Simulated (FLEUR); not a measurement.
Cr2C in FLEUR: the effect of Hubbard term

Crystal: Cr2C.

```xyz
3
Lattice="2.8155 0.0000 0.0000 -1.4078 2.4383 0.0000 0.0000 0.0000 4.2309" Properties=species:S:1:pos:R:3 pbc="T T T"
Cr    0.0000    1.6256    3.1871
Cr    1.4078    0.8128    1.0438
C     0.0000    0.0000    2.1155
```

The cell comes from a database or a generator and needn't be the stable form of this composition.

Alike in all runs:

```yaml
Program: FLEUR MaX-R8.1 (later development tree)
Task: single point
Functional: PBEsol
Potentials_or_basis: all-electron
Basis: FLAPW
Kmax: 5.13 1/bohr
k_mesh: 9 × 9 × 5
Occupations: fermi-dirac, width 0.05 eV
Spin: collinear spin, ferromagnetic start
Starting_moments: "[3.001, 3.001, 0.0] μB"
Gmax: 15.9 1/bohr
Muffin-tin_radii: Cr 1.91, C 1.46 bohr
lmax: Cr 8, C 8
lnonsphr: Cr 8, C 8
Local_orbitals_a_species: Cr 4, C 3
Max_iterations: 100
```

One run gave: moment 3.94 μB. Which Hubbard term did it use?
A. Cr d U = 5 eV
B. Cr d U = 4 eV
C. Cr d U = 6 eV

C.

```csv
Hubbard term,moment (μB)
Cr d U = 4 eV,1.40
Cr d U = 5 eV,4.21
Cr d U = 6 eV,3.94
```

Caveats: the U is typed as a test and isn't derived for this compound.

Timing: 3 timed runs behind this (PBEsol+U single point; inputs of 3 atoms) took 3.3 to 5.5 min of wall time each, on one thread of AMD EPYC 9R45 (Zen 5). Launch command: `inpgen -f crystal.txt -profile fastHighL; fleur_MPI`. The hosts were shared, so the times are rough.
